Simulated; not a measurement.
(001) slab cut from the bulk of LiNbO3, R-3 (No. 148); the slab's formula is Li3Nb2O6:

```xyz
22
Lattice="5.1952 0.0000 0.0000 -2.5976 4.4992 0.0000 0.0000 0.0000 25.1187" Properties=species:S:1:pos:R:3 pbc="T T T"
Li    0.0000    2.9994    7.5000
Li    0.0000    0.0000    8.1638
O     0.8972    1.7052    9.0912
O     0.6723    4.4235    9.0912
O    -1.5694    2.8696    9.0912
Nb    2.5976    1.4997    9.8809
Nb    0.0000    2.9994   10.5103
O     1.7004    2.7940   11.3001
O     1.9253    0.0756   11.3001
O     4.1670    1.6296   11.3001
Li    0.0000    0.0000   12.2275
Li    2.5976    1.4997   12.8913
O    -1.7004    3.2049   13.8186
O     0.6723    1.4241   13.8186
O     1.0282    4.3693   13.8186
Nb    0.0000    2.9994   14.6084
Nb    0.0000    0.0000   15.2378
O    -0.8972    4.2937   16.0276
O    -0.6723    1.5754   16.0276
O     1.5694    3.1293   16.0276
Li    2.5976    1.4997   16.9549
Li    0.0000    2.9994   17.6187
```

Theory: DFT PBEsol, scalar-relativistic, plane waves, PAW. Cutoff 420 eV; k points 6×6×1 on the computed 22-atom cell (Γ-centred); Gaussian smearing, width 0.05 eV; no spin polarisation. A dipole correction removes the field between periodic images along c.

(1) What forces act on the atoms?

Spin polarisation was left out, and a magnetic state may lie lower.

Answers

(1)
```
atom Fx (eV/Å) Fy (eV/Å) Fz (eV/Å)
 Li1      0.000      0.000      0.834
 Li2      0.000      0.000      0.896
  O3     -0.451     -0.168     -1.147
  O4      0.371     -0.306     -1.147
  O5      0.080      0.475     -1.147
 Nb6      0.000      0.000      1.330
 Nb7      0.000      0.000      0.563
  O8      0.102     -0.005     -0.050
  O9     -0.047      0.090     -0.050
 O10     -0.055     -0.086     -0.050
Li11      0.000      0.000      0.038
Li12      0.000      0.000     -0.038
 O13     -0.102      0.005      0.050
 O14      0.047     -0.090      0.050
 O15      0.055      0.086      0.050
Nb16      0.000      0.000     -0.563
Nb17      0.000      0.000     -1.330
 O18      0.451      0.168      1.147
 O19     -0.371      0.306      1.147
 O20     -0.080     -0.475      1.147
Li21      0.000      0.000     -0.896
Li22      0.000      0.000     -0.834
```

The reference crystal is a form of LiNbO3, which isn't its usual structure.

Cost: 1 run of about 0.56 core-minutes, on Intel Xeon 6975P-C (Granite Rapids) (shared hosts).